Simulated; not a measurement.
## ZrPt: one input, then a changed one

Structure from Materials Project entry mp-11554 (possibly hypothetical), not relaxed further.

First run: DFT, PBE, all-electron LAPW, scalar-relativistic.

Command: `dft run input.yaml --threads 1 --pin off --max-ram 2048MiB --backend cpu --events-out ev --progress --plain --runs-dir out` The run took about 27 s on 1 thread of a shared machine.

```yaml
crystal:
  lattice:
    - [3.360111, 0.0, 0.0]
    - [0.0, 3.360111, 0.0]
    - [0.0, 0.0, 3.360111]
  atoms:
    - { symbol: Zr, position: [0.5, 0.5, 0.5] }
    - { symbol: Pt, position: [0.0, 0.0, 0.0] }
kpoints:
  mp_grid: { grid: [10, 10, 10] }
scf:
  occupations: { method: fermi_dirac, width: 0.05 }
hamiltonian:
  xc: pbe
  pseudopotentials:
    kind: all_electron
    lapw: { basis_error: 0.001 }
    nuclear_model: point
output:
  forces: true
  stress: true
  eigenvalues: true
```

Result: converged; pressure -0.83 GPa; no gap on the k mesh; 11 SCF iterations.

Spin–orbit coupling is left out, though it moves levels of the heavy atoms by tenths of an eV or more.

The input is then changed:

```diff
@@ -11,4 +11,5 @@
 scf:
   occupations: { method: fermi_dirac, width: 0.05 }
+  mixing: { algorithm: broyden, beta: 0.7, ndim: 16 }
 hamiltonian:
   xc: pbe
```

Question: What does the second run give?

Answer: It converged; energy at zero smearing 0.0 meV/atom from the first run; pressure -0.83 GPa; no gap on the k mesh; 12 SCF iterations.
